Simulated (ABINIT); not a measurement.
The system is TiSi.

```xyz
2
Lattice="1.8162 -2.1176 0.0000 1.8162 2.1176 0.0000 0.0000 0.0000 3.8039" Properties=species:S:1:pos:R:3 pbc="T T T"
Ti    1.8162    0.0000    0.0000
Si    0.0000    0.0000    1.9020
```

The cell comes from a database or a generator and needn't be the stable form of this composition.

* Program: ABINIT 10.8.3 (patched build)
* Task: relaxation of cell and atoms
* Functional: r2SCAN
* Potentials or basis: JTH PAW PBE v2.0
* Cutoff: 490 eV
* k mesh: 7 × 7 × 5
* Occupations: fermi-dirac, width 0.05 eV
* Spin: no spin polarisation

At the start: pressure -2.0 GPa; volume 14.63 Å³/atom.

Q: Where does the relaxation end?

A: Over 9 steps the energy falls by 2.8 meV/atom and the volume is 14.38 Å³/atom (-1.7 %); space group Cmmm (No. 65, to 0.05 Å).

Step by step:
```
step  energy change (eV)  largest force (eV/Å)  pressure (GPa)  volume (Å³)
   1              0.0000                0.0000           -1.95        29.26
   2             -0.0020                0.0000           -1.16        29.09
   3             -0.0041                0.0000            0.73        28.67
   4             -0.0045                0.0000            0.69        28.65
   5             -0.0050                0.0000            0.27        28.71
   6             -0.0054                0.0000            0.04        28.75
   7             -0.0054                0.0000           -0.03        28.76
   8             -0.0056                0.0000           -0.09        28.77
   9             -0.0055                0.0000           -0.02        28.77
```

Final structure:
```
CELL_PARAMETERS angstrom
1.83393 -2.06405 0.00000
1.83393 2.06405 0.00000
0.00000 0.00000 3.79972
ATOMIC_POSITIONS crystal
Ti 0.50000 0.50000 0.00000
Si 0.00000 0.00000 0.50000
```

Caveat: the PAW data sets were made with another functional, which shifts forces and pressure a little.

Timing: the r2SCAN cell relaxation behind this (2 atoms in its input) took 7.1 min of wall time on one thread of Arm Neoverse V1. The command was `abinit run.abi > log 2>&1`. The host was shared with other jobs.
